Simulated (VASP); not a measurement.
Here is a VASP 6.6.1 calculation.

File INCAR:

```
SYSTEM = Si
PREC = Accurate ; ENCUT = 350
EDIFF = 1E-5 ; ISMEAR = 0
SIGMA = 0.03 ; LREAL = Auto
LASPH = .True. ; NELM = 120
ALGO = Normal ; ISIF = 2
LWAVE = .False. ; LCHARG = .False.
GGA = PS ; NBANDS = 63
LORBIT = 11 ; NELECT = 91.0
KPAR = 4
```

The input KPOINTS:

```
Automatic mesh
0
Gamma
  2 3 3
  0 0 0
```

The input POSCAR:

```
Si
1.0
    0.0000000000      8.1555000000      8.1555000000
    5.4370000000      0.0000000000      5.4370000000
    5.4370000000      5.4370000000      0.0000000000
Si
23
Direct
    0.0000000000      0.0000000000      0.5000000000
    0.0000000000      0.5000000000      0.0000000000
    0.0000000000      0.5000000000      0.5000000000
    0.3333330000      0.0000000000      0.0000000000
    0.3333330000      0.0000000000      0.5000000000
    0.3333330000      0.5000000000      0.0000000000
    0.3333330000      0.5000000000      0.5000000000
    0.6666670000      0.0000000000      0.0000000000
    0.6666670000      0.0000000000      0.5000000000
    0.6666670000      0.5000000000      0.0000000000
    0.6666670000      0.5000000000      0.5000000000
    0.0833333333      0.1250000000      0.1250000000
    0.0833333333      0.1250000000      0.6250000000
    0.0833333333      0.6250000000      0.1250000000
    0.0833333333      0.6250000000      0.6250000000
    0.4166663333      0.1250000000      0.1250000000
    0.4166663333      0.1250000000      0.6250000000
    0.4166663333      0.6250000000      0.1250000000
    0.4166663333      0.6250000000      0.6250000000
    0.7500003333      0.1250000000      0.1250000000
    0.7500003333      0.1250000000      0.6250000000
    0.7500003333      0.6250000000      0.1250000000
    0.7500003333      0.6250000000      0.6250000000
```

Potentials or basis: VASP PAW PBE potentials, release 64 (Si).

Run with:

```console
$ cat potpaw_PBE.64/Si/POTCAR > POTCAR
$ mpirun -np 4 vasp_std > vasp.out
```

(1) Predict the band gap on the k mesh.

(2) What does it give for the largest force?

Results:

(1) none (metal or under the smearing width).

(2) 0.558 eV/Å.

Caveat: the cell is charged against a uniform background, so pressure and absolute levels hang on convention; the PAW data sets were made with another functional, which shifts forces and pressure a little; the cell was measured hot, at 618 K.

Cost: the PBEsol single point behind this (23 atoms in its input) took 64 s on 4 MPI ranks of Intel Xeon Platinum 8259CL (Skylake/Cascade Lake). The host was shared with other jobs, which can slow a run.
